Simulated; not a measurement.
Sn: largest V_zz and pressure against volume scale

Results calculated with an electronic-structure code, not measured. Periodic Kohn-Sham DFT of a crystal at fixed atoms, scaled to volume_scale times the given cell; pressure positive in compression, energy less spherical unpolarised free atoms, largest_vzz the field gradient of largest size among the nuclei.

The cell before it is scaled or strained (space group I4/mmm, No. 139):
```
cell vectors (Å)
  -2.0292     2.0292     1.6608
   2.0292    -2.0292     1.6608
   2.0292     2.0292    -1.6608
atoms (fractions of the cell vectors)
Sn  0.00000  0.00000  0.00000
```

Settings of every row: method frozen-core PAW; functional PBE; relativity scalar; k mesh 16x16x16; filling fermi-dirac; smearing width 0.05 eV; wave cutoff 420 eV; paw set soft_2.

Atom start moment: 0 on all atoms.

Limits: field gradient without spin-orbit coupling on heavy atoms; no gap: field gradients move with the k mesh; the cell comes from a prototype or a list of computed structures and needn't be the stable phase.

| row | volume scale | V (Å³/atom) | largest V_zz (1e21 V/m^2) | pressure (GPa) |
| --- | --- | --- | --- | --- |
| 1 | 0.9405 | 25.727 | 1.461 | 4.658 |
| 2 | 0.97 | 26.534 | 1.291 | 2.684 |
| 3 | 1 | 27.353 | ? | ? |
| 4 | 1.03 | 28.175 | 0.945 | -0.437 |
| 5 | 1.06 | 28.996 | 0.781 | -1.644 |

Question: what largest V_zz and pressure should row 3 give?

Worked fit of largest V_zz. Take t = volume scale − 1. The shown rows have t = -0.0595, -0.03, 0.03, 0.06. Their means are 0.000125 and 1.1195 1e21 V/m^2; the sums about the means are S_tt = 0.00894 and S_ty = -0.05101, whose ratio is the slope. Least squares give largest V_zz = 1.1202 − 5.706 × t 1e21 V/m^2. The rows lie off it by 0.001, 0.000, -0.004, 0.003. The withheld row has t = 0, so the fit gives 1.1202 − 5.706 × (0) = 1.120 1e21 V/m^2.

The calculation gave 1.116 1e21 V/m^2. The fit lies 0.004 1e21 V/m^2 (0.59 % of the column's range) above it; its largest miss of a shown row is 0.004 1e21 V/m^2.

Worked fit of pressure. Take u = (V_r/V)^(2/3) − 1 with V_r = 27.355 Å³ an atom, which is twice the finite (Eulerian) strain; such expansions in the strain, on which the Birch-Murnaghan equation of state is built, carry the rest volume and the bulk modulus. The shown rows have u = 0.04175, 0.02052, -0.0195, -0.03809. Least squares give pressure = 0.9894 + 78.007 × u + 234.89 × u² GPa; a straight line predicts inner rows, each left out in turn, worse (root mean square 0.22 against 0.013 GPa). The rows lie off it by 0.002, -0.005, 0.005, -0.003 (root mean square 0.004 GPa). The pressure vanishes at u = -0.0132, or V = 27.91 Å³ an atom, and there the bulk modulus at fixed shape and fractions is B = −V dP/dV = (2/3)(1 + u) dP/du = 47.2 GPa. Letting shape and atoms relax would as a rule lower it, by much in layered, chain or molecular crystals. The withheld row has u = 5e-05, so the fit gives 0.9894 + 78.007 × (5e-05) + 234.89 × (5e-05)² = 0.993 GPa.

The calculation gave 0.992 GPa. The fit lies 0.001 GPa (0.016 % of the column's range) above it, one unit of the last digit.

Run times: 5 timed runs behind this needed 7.7 to 14 s of wall time each (median 8 s), on one thread (processor not recorded). The program was a development build.
